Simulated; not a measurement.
Runs of the program on TaSb2. The structure is monoclinic, space group C2/m (No. 12). Conventional cell: a = 10.275 Å, b = 3.698 Å, c = 8.358 Å, α = 90.00°, β = 120.53°, γ = 90.00°. Around Ta (site symmetry m) lie 8 Sb at 2.86 to 2.99 Å and 1 Ta at 3.11 Å. Sb (site symmetry m) has 5 Ta at 2.92 to 2.99 Å and 3 Sb at 3.30 to 3.31 Å as nearest neighbours. Sb (site symmetry m) has 3 Sb at 2.79 to 3.06 Å and 3 Ta at 2.86 to 2.91 Å as nearest neighbours. The cell is a database's computed one.

```csv
level,U,cutoff (eV),hubbard projectors,double counting,gap on the mesh (eV),pressure (GPa),relaxed volume (Å³/atom)
revPBE,-,420,-,-,none,0.0,(a)
PBEsol+U,Ta d U = 5 eV,420,ortho-atomic (the default),fll (the default),none,0.0,22.50
r2SCAN,-,500,-,-,none,0.0,22.74
PBE,-,420,-,-,none,0.0,23.01
PBEsol+U,Ta d U = 1 eV,420,ortho-atomic (the default),fll (the default),none,0.0,(c)
LDA,-,420,-,-,none,0.0,21.67
PBEsol,-,420,-,-,none,0.0,22.11
RPBE,-,420,-,-,none,0.0,23.47
BLYP,-,420,-,-,none,0.0,24.58
PBEsol+U,Ta d U = 3 eV,420,ortho-atomic (the default),fll (the default),none,0.0,22.30
PBEsol+U,Ta d U = 6 eV,420,ortho-atomic (the default),fll (the default),none,0.0,22.66
PBEsol+U,Ta d U = 4 eV,420,ortho-atomic (the default),fll (the default),none,0.0,(b)
```

Alike in all rows: task relaxation of cell and atoms; potentials or basis built-in PAW; no spin polarisation; cell relaxed; k mesh 8 × 8 × 4; smearing fermi-dirac 0.05 eV.

**Question.** Fill in the values left out.

**Answer.** (a) 23.34; (b) 22.39; (c) 22.17.

Caveats: the plane-wave basis is chosen anew once the cell has moved, so the energies of steps on either side of that aren't comparable; the PAW data sets come from PBE, with cores solved anew for the run's functional, which leaves a small shift of forces and pressure (some runs); U without spin polarisation on a metal has little footing (some runs); the U is typed as a test and isn't derived for this compound (some runs).

A k mesh can miss the band edges, and the runs leave out spin-orbit coupling on Sb, Ta.

A gap of «none» marks a metal or a gap under the smearing width.

Cost: 12 timed runs behind this (inputs of 6 atoms) took 2.3 to 4.3 min of wall time each (median 2.6 min), on 1 to 2 threads of various AMD EPYC and Intel Xeon processors. Of these: BLYP cell relaxation, 2.3 min on one thread; PBEsol+U cell relaxation (5 runs), 2.3 to 4 min each on 1 to 2 threads; PBEsol cell relaxation, 2.8 min on one thread; RPBE cell relaxation, 2.8 min on one thread; r2SCAN cell relaxation, 3.2 min on 2 threads; LDA cell relaxation, 4.3 min on one thread. The times give a sense of scale, and aren't a controlled comparison. The hosts were shared, so the times are rough. The program was a development build.
